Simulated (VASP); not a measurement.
Wanted: the native input for a VASP 6.6.1 run.

- Task: single point
- Functional: PBE
- Potentials or basis: VASP PAW PBE potentials, release 64 (Os, Y_sv, Si)
- Cutoff: 520 eV
- k mesh: 8 × 8 × 8
- Occupations: methfessel-paxton, width 0.1 eV
- Spin: no spin polarisation
- Dipole correction: no
- Further INCAR settings: ALGO = Fast; EDIFF = 1e-07; NBANDS = 26

The structure of YSi2Os2 lies in POSCAR:

```
YSi2Os2
1.0
   -2.0677000000      2.0677000000      4.8454000000
    2.0677000000     -2.0677000000      4.8454000000
    2.0677000000      2.0677000000     -4.8454000000
Os Y Si
2 1 2
Direct
    0.2500000000      0.7500000000      0.5000000000
    0.7500000000      0.2500000000      0.5000000000
    0.0000000000      0.0000000000      0.0000000000
    0.6250000000      0.6250000000      0.0000000000
    0.3750000000      0.3750000000      0.0000000000
```

These files were run (other wordings do the same):

INCAR

```
ALGO = Fast
EDIFF = 1E-7
ENCUT = 520
GGA = PE
ISIF = 2
ISMEAR = 1
LASPH = T
LCHARG = F
LREAL = F
LWAVE = F
NBANDS = 26
NELM = 60
PREC = Accurate
SIGMA = 0.1
```

KPOINTS

```
k-points
0
Gamma
  8 8 8
```

Potentials or basis: VASP PAW PBE potentials, release 64 (Os, Y_sv, Si).

Command:

```console
$ cat potpaw_PBE.64/Os/POTCAR potpaw_PBE.64/Y_sv/POTCAR potpaw_PBE.64/Si/POTCAR > POTCAR
$ mpirun -np 1 vasp_std > vasp.out
```

Results of the run:

- Pressure: 2.8 GPa
- Largest force: 0.249 eV/Å
- Band gap on the k mesh: none (metal or under the smearing width)

Caveat: the cell's inner coordinates are idealised or old, which leaves forces on the atoms.

Run time: 8.5 min on 1 thread of Intel(R) Xeon(R) Platinum 8488C (Sapphire Rapids), with other jobs on the host, peak memory 0.37 GiB.
